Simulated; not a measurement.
## NbC (Niobocarbide): electron localisation function with BLYP+D3(BJ)

Crystal: NbC (Niobocarbide).

```
Nb C
1.0
     0.00000    2.23455    2.23455
     2.23455    0.00000    2.23455
     2.23455    2.23455    0.00000
Nb C
1 1
Direct
  0.00000 0.00000 0.00000
  0.50000 0.50000 0.50000
```

```yaml
Program: an electronic-structure code
Task: electron localisation function
Functional: BLYP
Dispersion: D3(BJ)
Potentials_or_basis: SSSP efficiency PAW
Cutoff: 612 eV
Density_cutoff: 6123 eV
k_mesh: 10 × 10 × 10
Occupations: fermi-dirac, width 0.01 eV
Spin: no spin polarisation
```

```yaml
Pressure: -2.4 GPa
Band_gap_on_the_k_mesh: none (metal or under the smearing width)
```

Levels at points of the mesh, in eV from the Fermi level:
```csv
k point,band 5,band 6,band 7,band 8,band 9,band 10,band 11,band 12,band 13
"(0.00, 0.00, 0.00)",-13.19,-1.15,-1.15,-1.15,-0.11,-0.11,-0.11,0.49,0.49
"(0.00, 0.00, -0.50)",-9.62,-7.27,-4.97,-4.97,2.20,2.20,3.63,6.35,8.91
"(0.00, -0.50, -0.50)",-11.94,-3.90,-3.58,-1.16,-1.16,2.08,3.26,3.26,6.50
```

It took 1.2 s on 2 threads of Arm Neoverse V2, on a shared host, peak memory 0.35 GiB.

Caveat: the pressure holds a Pulay correction of +0.6 GPa for the finite cutoff; pairwise dispersion overbinds metals, which lowers pressure and volume.
